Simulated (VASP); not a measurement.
Runs of VASP 6.6.1 on Ag3Pt4. The cell holds a slab with vacuum, 7 atoms: a = 2.795 Å, b = 2.795 Å, c = 29.239 Å, α = 90.00°, β = 90.00°, γ = 120.00°. 

```tsv
level	potentials or basis	cutoff (eV)	further INCAR settings	other keys	gap on the mesh (eV)	largest force (eV/Å)	work function (eV)
RPBE	VASP PAW PBE potentials, release 64 (Pt, Ag)	520	ALGO = Fast; EDIFF = 1e-06	-	none	0.25	5.56
BLYP	VASP PAW PBE potentials, release 64 (Pt, Ag)	520	ALGO = Fast; EDIFF = 1e-06	-	none	0.55	5.46
revPBE	VASP PAW PBE potentials, release 64 (Pt, Ag)	520	ALGO = Fast; EDIFF = 1e-06	-	none	(b)	5.59
LDA	VASP PAW LDA potentials, release 64 (Pt, Ag)	450	ALGO = Fast; EDIFF = 1e-06; NBANDS = 60	ENCUT = 450; NBANDS = 60	none	0.48	6.13
PW91	VASP PAW PBE potentials, release 64 (Pt, Ag)	520	ALGO = Fast; EDIFF = 1e-06	-	none	0.12	5.78
LDA	VASP PAW LDA potentials, release 64 (Pt, Ag)	520	ALGO = Fast; EDIFF = 1e-06	-	none	0.48	6.13
PBEsol	VASP PAW PBE potentials, release 64 (Pt, Ag)	520	ALGO = Fast; EDIFF = 1e-06	-	none	0.29	5.87
PBE	VASP PAW PBE potentials, release 64 (Pt, Ag)	520	ALGO = Fast; EDIFF = 1e-06	-	none	0.08	(a)
```

Alike in all rows: task work function; no spin polarisation; cell as given; k mesh 8 × 8 × 1; smearing fermi-dirac 0.05 eV.

Task: Estimate the missing entries.

Result: (a) 5.73; (b) 0.20.

Caveats: the PAW data sets were made with another functional, which shifts forces and pressure a little (some runs).

A k mesh can miss the band edges, and the runs leave out spin-orbit coupling on Ag, Pt.

A gap of «none» marks a metal or a gap under the smearing width.

Time and hardware: 7 timed runs behind this took 89 s to 4.4 min of wall time each (median 93 s), on one MPI rank of Intel Xeon 6975P-C (Granite Rapids). Launch command: `mpirun -np 1 vasp_std > vasp.out`. The hosts were shared, so the times are rough.
